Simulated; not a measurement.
Input and command of a calculation (plane waves; scalar-relativistic PAW potentials unless the input names others):

```yaml
crystal:
  lattice:
    - [-0.011913112, 1.825256398, 1.825185062]
    - [1.81327195, 0.0, 1.81327195]
    - [1.837026838, 1.837098174, -0.023754888]
  atoms:
    - { symbol: C, position: [0.621331864, 0.4614856606, 0.4556968147] }
    - { symbol: C, position: [0.628668136, 0.7885143394, 0.7943031853] }
basis:
  ecutwfc: 420
kpoints:
  mp_grid: { grid: [12, 12, 12] }
hamiltonian:
  xc: pbe
scf:
  occupations: { method: fixed }
  max_iter: 75
output:
  forces: true
  eigenvalues: true
  stress: true
```

```bash
dft run input.yaml --threads 1 --pin off --max-ram 1331MiB --backend cpu --events-out ev --progress --plain --runs-dir out
```

Abridged log:
```
Pseudopotentials: kind: paw
Pseudopotential: C, paw, valence charge 4, recommended cutoff 420 eV (normal)
Functional definition: PBE
Crystal: 2 atoms, lattice volume = 12.278 Å³
Basis set: ecut = 420 eV, 259 PW (Γ), exchange–correlation on 36×36×36 points (8 copies of the dense FFT grid, shifted against one another)
Bands: 8, of which v1, the nominal top of the filled ones, is band 4 counted from 1 (3 counted from 0)
Symmetry: 4 space group operations
Space group: C2/m (ITA 12), of the structure as read, at distance tolerance 2.3e-5 Å
k-points: 476 of 1728
Initial density: superposition of atomic densities (neutral atoms: chi_scale 0, normalization atom), corrected by the library's trained network
Initial wavefunctions: pseudopotential atomic-orbital guess
Functional: x = pbe(κ = 0.804, μ = 0.21951497), c = pbe(β = 0.06672455)
SCF iter   1: F=—  HF=-499.947654 eV  |F-HF|=—  |Δ(HF+E_count)|=         —  Δρ=6.57e-3  dr2=2.82e-3  ethr=1.77e-3  ⟨swp⟩=3.9  Hψ=22190  notcnv=0  defer=892
SCF iter   2: F=—  HF=-499.946775 eV  |F-HF|=—  |Δ(HF+E_count)|=   8.79e-4  Δρ=3.00e-3  dr2=4.78e-4  ethr=3.52e-5  ⟨swp⟩=2.0  Hψ=8568  notcnv=0  defer=952
SCF iter   3: F=—  HF=-499.946732 eV  |F-HF|=—  |Δ(HF+E_count)|=   4.33e-5  Δρ=3.84e-4  dr2=4.88e-6  ethr=5.97e-6  ⟨swp⟩=2.9  Hψ=6637  notcnv=0  defer=952
SCF iter   4: F=—  HF=-499.946736 eV  |F-HF|=—  |Δ(HF+E_count)|=   4.00e-6  Δρ=3.83e-5  dr2=1.59e-7  ethr=6.11e-8  ⟨swp⟩=2.2  Hψ=5582  notcnv=0
SCF iter   5: F=-499.946736 eV  HF=-499.946736 eV  |F-HF|=1.24e-9  |Δ(HF+E_count)|=   3.34e-8  Δρ=4.32e-6  dr2=1.53e-9  ethr=1.98e-9  ⟨swp⟩=2.4  Hψ=5770  notcnv=0
SCF iter   6: F=-499.946736 eV  HF=-499.946736 eV  |F-HF|=3.07e-12  |Δ(HF+E_count)|=   1.50e-9  Δρ=5.21e-7  dr2=1.82e-11  ethr=1.92e-11  ⟨swp⟩=3.3  Hψ=18183  notcnv=0
SCF 1 converged in 6 iterations: F = -499.946736 eV  dr2 = 1.82e-11
SCF converged after 6 iterations
Free energy (F): -499.946736 eV
Harris-Foulkes:  -499.946736 eV  (|F-HF|=3.07e-12)
Internal energy: -499.946736 eV  (E = F + TS)
E sigma→0 (E₀):  -499.946736 eV
Fermi energy:    14.027043 eV
--- Forces (eV/Å), atoms counted from 1 ---
  atom   1  C      1.81814525    -1.04891172    -1.81814525
  atom   2  C     -1.81814525     1.04891172     1.81814525
--- Stress (GPa, compression-positive) ---
       -0.414476     -61.500246     -48.796467
      -61.500246      -4.601705      61.500246
      -48.796467      61.500246      -0.414476
  P = ⅓ Tr σ = -1.8102 GPa (-18.102 kbar)
```

Problem. What is wrong with this input?

Solution. The fault is fixed occupations on a metal: they fill the same number of bands at every k-point, while the true filling differs from point to point (scf.occupations: {"method": "gaussian", "width": 0.02} → {"method": "fixed"}, the first being the value of the sound run). Setting it back cures it. The run converged all the same, with an energy at zero smearing 2.85 meV/atom above the reference's, pressure -1.81 GPa, largest force 2.777 eV/Å, no gap on the mesh, so convergence alone doesn't show that an input is right. A reference run from the same start on usual settings converged with pressure -2.33 GPa, largest force 2.660 eV/Å, no gap on the mesh.

Of two timed runs behind this (inputs of 2 atoms), the shorter took 2.1 s of wall time and the longer 2.2 s, on one thread (processor not recorded). Among them: PBE single point, 2.2 s. The program was a development build.
